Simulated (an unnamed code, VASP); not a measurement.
# Two plane-wave programs on BP

Contents of INCAR:

```
  ALGO = Normal
  EDIFF = 1E-7
  EDIFFG = -0.002
  ENCUT = 600
  GGA = PE
  IBRION = 2
  ISIF = 3
  ISMEAR = 0
  LASPH = True
  LCHARG = False
  LREAL = False
  LWAVE = False
  NELM = 60
  NSW = 100
  PREC = Accurate
  SIGMA = 0.02
```

Contents of KPOINTS:

```
k-points
0
Gamma
  10 10 10
```

The input POSCAR:

```
BP
1.0
    0.0000000000      2.2660723800      2.2660723800
    2.2660723800      0.0000000000      2.2660723800
    2.2660723800      2.2660723800      0.0000000000
B P
1 1
Direct
    0.0000000000      0.0000000000      0.0000000000
    0.7500000000      0.7500000000      0.7500000000
```

Input for the unnamed code:

```yaml
crystal:
  lattice:
    - [0.0, 2.26607238, 2.26607238]
    - [2.26607238, 0.0, 2.26607238]
    - [2.26607238, 2.26607238, 0.0]
  atoms:
    - { symbol: B, position: [0.0, 0.0, 0.0] }
    - { symbol: P, position: [0.75, 0.75, 0.75] }
basis:
  ecutwfc: 420
kpoints:
  mp_grid: { grid: [10, 10, 10] }
hamiltonian:
  xc: pbe
  pseudopotentials: { kind: paw, paw: { folder: soft_1 } }
scf:
  occupations: { method: gaussian, width: 0.02 }
output:
  forces: true
  stress: true
  eigenvalues: true
relax:
  adjacent_minimum: "off"
  f_tol: 0.002
  max_steps: 80
  cell: { stress_tol: 0.02 }
```

The cell is a database's computed one.

Alike in both runs: task relaxation of cell and atoms; functional PBE; k mesh 10 × 10 × 10; occupations gaussian, width 0.02 eV; no spin polarisation.

|  | VASP | unnamed code |
| --- | --- | --- |
| version | VASP 6.6.1 | unnamed code |
| potentials or method | VASP PAW PBE potentials, release 64 (B, P) | scalar-relativistic, plane waves, PAW |
| plane-wave cutoff (eV) | 600 | 420 |
| valence electrons in the cell | 8 | 8 |

```csv
,VASP,unnamed code,unnamed code less VASP
"gap on the k mesh at the Fermi level, each at its own relaxed structure (eV)",1.25,1.25,+0.006
relaxed volume (Å³/atom),11.75,11.76,+0.016
relaxed cell length with the largest relative difference (Å),3.215,3.216,+0.0015
```

A k mesh can miss the band edges. PBE gaps usually lie below the measured ones, often by a third to a half.

Cost of the runs:

|  | unnamed code | VASP |
| --- | --- | --- |
| wall time | 5.3 s | not given |
| run on | 2 threads | 1 core |
| processor | Arm Neoverse V1 | Intel Xeon Platinum 8488C (Sapphire Rapids) |
| launch command | `dft run input.yaml --threads 2 --pin off --max-ram 5120MiB --backend cpu --events-out ev --progress --plain --runs-dir out` | `mpirun -np 1 vasp_std > vasp.out` |

Each time is that of a single run on a shared host, so it is rough. The unnamed code's time covers its whole relaxation, of 6 steps. The unnamed code was a development build. These times show the scale of the cost.
